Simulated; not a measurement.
# HgS (Fm-3m): further runs

The runs below take HgS through single point, relaxation of cell and atoms, with PBE, revPBE+D4, PBEsol+D4.

All numbers are computed with an electronic-structure code; they aren't measurements. Logs are shortened: lines on timing, memory, paths and dates and some standing lists are left out, and cuts for length are marked.

**1. Starting point**

It takes space group Fm-3m (No. 225, cubic). Conventional cell: a = 5.582 Å, b = 5.582 Å, c = 5.582 Å, α = 90.00°, β = 90.00°, γ = 90.00°. Around Hg (site symmetry m-3m) lie 6 S at 2.79 Å. S (site symmetry m-3m) has 6 Hg at 2.79 Å as nearest neighbours.

Measurements of this composition are mostly on another form, of space group No. 152.

**2. Single point, PBE**

The input, input.yaml:

```yaml
crystal:
  lattice:
    - [0.0, 2.790765, 2.790765]
    - [2.790765, 0.0, 2.790765]
    - [2.790765, 2.790765, 0.0]
  atoms:
    - { symbol: Hg, position: [0.0, 0.0, 0.0] }
    - { symbol: S, position: [0.5, 0.5, 0.5] }
kpoints:
  mp_grid: { grid: [8, 8, 8] }
scf:
  occupations: { method: gaussian, width: 0.014 }
hamiltonian:
  xc: pbe
  pseudopotentials: { kind: all_electron, lapw: { basis_error: 0.001 } }
output:
  forces: true
  stress: true
  eigenvalues: true
```

Potentials or basis: all-electron LAPW, scalar-relativistic.

Started as:

```sh
dft run input.yaml --threads 1 --pin off --max-ram 3072MiB --backend cpu --events-out ev --progress --plain --runs-dir out
```

Log:

```text
Warning: RAYON_NUM_THREADS=1 ignored (pool sized by the plan → 1); use --threads N
LAPW: plane waves up to 7.285 Å⁻¹, error target 1.0e-3 eV per atom; small_component_spin mean_spin; S in spheres of 1.215 Å, 14 of its electrons in bands, Dirac shells []; Hg in spheres of 1.575 Å, 34 of its electrons in bands, Dirac shells [] (how accurate: hamiltonian.pseudopotentials.lapw.basis_error, Limitations)
Engine: dft, aarch64-unknown-linux-gnu
Pseudopotentials: kind: all_electron
Pseudopotential: Hg, LAPW, valence charge 34, lapw/all_electron/scalar/gaussian/Hg, Koelling and Harmon's equation, gaussian nucleus
Pseudopotential: S, LAPW, valence charge 14, lapw/all_electron/scalar/gaussian/S, Koelling and Harmon's equation, gaussian nucleus
Functional definition: PBE
  parameter kappa = 0.804
  parameter beta = 0.06672455060314922
  exchange = pbe_x(kappa = kappa, mu = beta*pi^2/3)
  correlation = pbe_c(beta = beta)
Crystal: 2 atoms, lattice volume = 43.471 Å³
Basis set: ecut = 202.20122423193072 eV, 283 PW (Γ), exchange–correlation at level 2
Bands: 29, of which v1, the nominal top of the filled ones, is band 24 counted from 1 (23 counted from 0)
Symmetry: 48 space group operations
Space group: Fm-3m (ITA 225), of the structure as read, at distance tolerance 3.5e-5 Å
k-points: 29 of 512
Non-local potential: Hg, projectors of the file, none
Non-local potential: S, projectors of the file, none
Initial density: superposition of atomic densities (chi_scale 0.1, normalization cell, long waves kept (reshape's long-wave potential 0.00 eV rms))
Initial wavefunctions: plane waves of lowest kinetic energy (no species holds an atomic orbital)
Functional: x = pbe(κ = 0.804, μ = 0.2195149727645171), c = pbe(β = 0.06672455060314922)
iter 1 solved again at ethr=2.31e-3 eV; its pass at ethr=1.00e-1 eV (dr2=1.11e0 eV) is discarded
SCF iter   1: F=—  HF=-544692.924982 eV  |F-HF|=—  |Δ(HF+E_count)|=         —  Δρ=3.55e-2  dr2=1.11e0  ethr=2.31e-3  ⟨swp⟩=2.1  Hψ=5273  notcnv=0
preconditioner: auto → LDOS  [insulator: Δε(μ)=0.053 eV  Ē_g=11.786 eV  σ=0.014 eV  W_gap=0.86  n_scr=14 (ndim 8)  ℏωp=23.9 eV  f_vac=0.076  D(μ)=2.54/eV (n_scr^D=26)  ε∞_Penn≈5.1  β→1.0]
SCF iter   2: F=—  HF=-544692.528454 eV  |F-HF|=—  |Δ(HF+E_count)|=   3.97e-1  Δρ=1.69e-2  dr2=2.26e-1  ethr=2.31e-3  ⟨swp⟩=2.1  Hψ=2584  notcnv=0
iter 3 solved again at ethr=3.58e-6 eV; its pass at ethr=4.70e-4 eV (dr2=1.72e-3 eV) is discarded
SCF iter   3: F=—  HF=-544692.488796 eV  |F-HF|=—  |Δ(HF+E_count)|=   3.97e-2  Δρ=2.05e-3  dr2=1.71e-3  ethr=3.58e-6  ⟨swp⟩=2.0  Hψ=4423  notcnv=0
SCF iter   4: F=—  HF=-544692.472887 eV  |F-HF|=—  |Δ(HF+E_count)|=   1.59e-2  Δρ=8.18e-4  dr2=2.69e-4  ethr=3.56e-6  ⟨swp⟩=3.0  Hψ=2821  notcnv=0
SCF iter   5: F=—  HF=-544692.471438 eV  |F-HF|=—  |Δ(HF+E_count)|=   1.45e-3  Δρ=2.88e-4  dr2=3.13e-5  ethr=5.60e-7  ⟨swp⟩=2.5  Hψ=2464  notcnv=0
SCF iter   6: F=—  HF=-544692.471476 eV  |F-HF|=—  |Δ(HF+E_count)|=   3.80e-5  Δρ=8.01e-5  dr2=3.20e-6  ethr=6.53e-8  ⟨swp⟩=3.0  Hψ=2571  notcnv=0
SCF iter   7: F=-544692.471476 eV  HF=-544692.471476 eV  |F-HF|=4.53e-8  |Δ(HF+E_count)|=   2.38e-7  Δρ=1.25e-5  dr2=3.98e-8  ethr=6.66e-9  ⟨swp⟩=2.6  Hψ=2464  notcnv=0
SCF 1 converged in 7 iterations: F = -544692.471476 eV  dr2 = 3.98e-8
SCF converged after 7 iterations
Free energy (F): -544692.471476 eV
Harris-Foulkes:  -544692.471476 eV  (|F-HF|=4.53e-8)
Internal energy: -544692.471324 eV  (E = F + TS)
E sigma→0 (E₀):  -544692.471400 eV
Entropy (-TS):   -0.000152 eV (-0.076 meV/atom)
Fermi energy:    12.309061 eV
--- Per-component energies (eV) ---
  E_band       = -2711.993999
  E_kinetic    = 621636.933827
  E_xc         = -10832.953547
  E_electrostatic = -1155496.451604  (all electrons and nuclei)
  E_smearing   = -0.000152  (= −TS)
  E_closure    = 0.000000  (closes the sum)
  E_atoms      = -544688.254852  (free atoms, spherical and without spin; not in F)
  Σ components = -544692.471476   (vs F -544692.471476, Δ=0.00e0)
  Basis errors (estimates in eV, not in F): energy 3.6e-4 per atom: plane waves 3.2e-4 (1.8e-4 summed), levels above the bands 0.0e0, relativity 5.5e-8, radial functions 3.6e-5, core shells 1.9e-7; eigenvalues (radial functions only) 6.5e-6; not estimated: angular momenta, meshes, grids; target (lapw.basis_error) 1.0e-3; muffin-tin radii S 1.215 Å, Hg 1.575 Å
--- Forces (eV/Å), atoms counted from 1 ---
  atom   1  Hg    -0.00000000     0.00000000     0.00000000
  atom   2  S      0.00000000    -0.00000000    -0.00000000
  max |Σ_I F_I| component: 1.74e-30 eV/Å
--- Stress (GPa, compression-positive) ---
       -0.663502      -0.000000      -0.000000
       -0.000000      -0.663502       0.000000
       -0.000000       0.000000      -0.663502
  P = ⅓ Tr σ = -0.6635 GPa (-6.635 kbar)
--- Band table (eV; the first three rows and the last of 29) ---
  k-point 0: bands = ["-192.9911", "-137.7762", "-137.7762", "-137.7762", "-101.7529", "-79.6990", "-79.6967", "-79.6967", "-79.6967", "-79.6948", "-79.6948", "-79.6948", "-50.2171", "-50.2171", "-50.2171", "-0.8092", "6.1773", "6.1773", "6.1773", "6.1818", "6.1818", "11.1022", "11.1022", "11.1022", "11.4629", "21.8817", "21.8817", "21.8817", "23.1254"]
  k-point 1: bands = ["-192.9911", "-137.7762", "-137.7762", "-137.7762", "-101.7529", "-79.6990", "-79.6967", "-79.6967", "-79.6967", "-79.6948", "-79.6948", "-79.6948", "-50.2173", "-50.2171", "-50.2171", "-0.6778", "6.0855", "6.0855", "6.1387", "6.2230", "6.2230", "9.6377", "11.2892", "11.2892", "12.9946", "20.2654", "21.2316", "21.2316", "22.6839"]
  k-point 2: bands = ["-192.9911", "-137.7762", "-137.7762", "-137.7762", "-101.7529", "-79.6990", "-79.6967", "-79.6967", "-79.6967", "-79.6948", "-79.6948", "-79.6948", "-50.2179", "-50.2172", "-50.2172", "-0.3255", "5.8745", "5.8745", "5.9565", "6.3345", "6.3345", "8.3469", "11.7450", "11.7450", "14.4852", "18.4178", "19.6434", "19.6434", "22.8190"]
  k-point 28: bands = ["-192.9911", "-137.7762", "-137.7762", "-137.7762", "-101.7529", "-79.6990", "-79.6967", "-79.6967", "-79.6967", "-79.6948", "-79.6948", "-79.6948", "-50.2182", "-50.2182", "-50.2178", "0.2525", "5.8073", "6.1174", "6.1174", "6.6040", "6.9913", "8.7671", "9.1240", "9.1240", "14.4896", "18.6536", "19.6901", "19.6901", "24.7297"]
```

Wall time 6.1 s (1 thread of Arm Neoverse V2, shared host); peak memory 0.29 GiB.

Results:

| Item | Value |
| --- | --- |
| Free energy | -544692.4715 eV |
| Pressure | -0.7 GPa |
| Band gap on the k mesh | none (metal or under the smearing width) |

Levels at points of the mesh, in eV from the Fermi level:
| k point | band 20 | band 21 | band 22 | band 23 | band 24 | band 25 | band 26 | band 27 | band 28 | band 29 |
| --- | --- | --- | --- | --- | --- | --- | --- | --- | --- | --- |
| (0.00, 0.00, 0.00) | -6.13 | -6.13 | -1.21 | -1.21 | -1.21 | -0.85 | 9.57 | 9.57 | 9.57 | 10.82 |
| (0.00, 0.00, -0.50) | -5.81 | -5.81 | -4.79 | 0.14 | 0.14 | 3.21 | 4.75 | 5.63 | 5.63 | 12.10 |
| (0.00, -0.50, -0.50) | -5.71 | -5.13 | -4.28 | -2.42 | -2.42 | -1.59 | 6.73 | 8.99 | 10.55 | 10.55 |

**3. Relaxation of cell and atoms, revPBE+D4**

input.yaml, as its differences from that of step 2:

```diff
@@ -11,5 +11,6 @@
 scf:
-  occupations: { method: gaussian, width: 0.014 }
+  occupations: { method: fermi_dirac, width: 0.05 }
 hamiltonian:
-  xc: pbe
+  xc: revpbe
+  dispersion: d4
   pseudopotentials: { kind: all_electron, lapw: { basis_error: 0.001 } }
@@ -18,2 +19,5 @@
   stress: true
-  eigenvalues: true
+relax:
+  f_tol: 0.01
+  max_steps: 60
+  cell: {}
```

Potentials or basis: all-electron LAPW, scalar-relativistic.

Started as:

```sh
dft run input.yaml --threads 1 --pin off --max-ram 3072MiB --backend cpu --events-out ev --progress --plain --runs-dir out
```

Wall time 19 s (1 thread of Arm Neoverse V2, shared host); peak memory 0.3 GiB.

Results (log left out):

```yaml
Free_energy: -544706.7114 eV
Relaxed_volume: 20.51 Å³/atom
Relaxed_cell: a = 3.871 Å, b = 3.871 Å, c = 3.871 Å, α = 60.00°, β = 60.00°, γ = 60.00°
Space_group_after_relaxing_to_0.05_Å: Fm-3m (No. 225)
Energy_gained_by_relaxing: 15.6 meV/atom
Ionic_steps: 5
Pressure_after_relaxing: 0.0 GPa
```

The path:
| step | energy change (eV) | largest force (eV/Å) | volume (Å³) |
| --- | --- | --- | --- |
| 1 | 0.0000 | 0.0000 | 43.47 |
| 2 | -0.0171 | 0.0000 | 39.51 |
| 3 | -0.0311 | 0.0000 | 41.20 |
| 4 | -0.0313 | 0.0000 | 41.02 |
| 5 | -0.0313 | 0.0000 | 41.02 |

Final structure:
```cif
data_structure
_symmetry_space_group_name_H-M 'P 1'
_symmetry_Int_Tables_number 1
_cell_length_a 3.8712
_cell_length_b 3.8712
_cell_length_c 3.8712
_cell_angle_alpha 60.000
_cell_angle_beta 60.000
_cell_angle_gamma 60.000
_cell_volume 41.02
loop_
_atom_site_label
_atom_site_type_symbol
_atom_site_fract_x
_atom_site_fract_y
_atom_site_fract_z
_atom_site_occupancy
Hg1 Hg 0.00000 0.00000 0.00000 1
S1 S 0.50000 0.50000 0.50000 1
```

The run has no spin-orbit coupling, so splittings on Hg are missing.

**4. Single point, PBEsol+D4 (volume scaled by 1.04)**

The input, input.yaml:

```yaml
crystal:
  lattice:
    - [0.0, 2.8274898036, 2.8274898036]
    - [2.8274898036, 0.0, 2.8274898036]
    - [2.8274898036, 2.8274898036, 0.0]
  atoms:
    - { symbol: Hg, position: [0.0, 0.0, 0.0] }
    - { symbol: S, position: [0.5, 0.5, 0.5] }
kpoints:
  mp_grid: { grid: [8, 8, 8] }
scf:
  occupations: { method: tetrahedron }
hamiltonian:
  xc: pbesol
  dispersion: d4
  pseudopotentials: { kind: all_electron, lapw: { basis_error: 0.001 } }
output:
  forces: true
  stress: true
  eigenvalues: true
```

Started as:

```sh
dft run input.yaml --threads 1 --pin off --max-ram 3072MiB --backend cpu --events-out ev --progress --plain --runs-dir out
```

Wall time 6.7 s (1 thread of Arm Neoverse V2, shared host); peak memory 0.28 GiB.

Results (log left out):

| Item | Value |
| --- | --- |
| Free energy | -544530.3986 eV |
| Pressure | -8.2 GPa |
| Band gap on the k mesh | none (metal or under the smearing width) |

Levels at points of the mesh, in eV from the Fermi level:
```
             k point  band 22  band 23  band 24  band 25  band 26  band 27
  (0.00, 0.00, 0.00)    -1.02    -1.02    -1.02    -0.99     9.53     9.53
 (0.00, 0.00, -0.50)    -4.64     0.21     0.21     3.18     4.54     5.64
(0.00, -0.50, -0.50)    -4.00    -2.19    -2.19    -1.58     6.67     8.74
```

Caveat: pairwise dispersion overbinds metals, which lowers pressure and volume; with tetrahedron occupations forces and stress needn't match the slope of the energy.

**5. Summary**

| task | level | cell | cutoff (eV) | smearing | gap on the mesh (eV) | pressure (GPa) |
| --- | --- | --- | --- | --- | --- | --- |
| single point | PBE | as given | 202 | gaussian 0.014 eV | none | -0.7 |
| relaxation of cell and atoms | revPBE+D4 | relaxed | - | fermi-dirac 0.05 eV | - | 0.0 |
| single point | PBEsol+D4 | volume scaled by 1.04 | 197 | tetrahedron | none | -8.2 |

Alike in all rows: potentials or basis all-electron LAPW, scalar-relativistic; no spin polarisation; k mesh 8 × 8 × 8; basis error allowed 0.001 eV/atom.

Caveats: pairwise dispersion overbinds metals, which lowers pressure and volume (some runs); with tetrahedron occupations forces and stress needn't match the slope of the energy (some runs).

Compare energies only between runs with the same functional and basis.
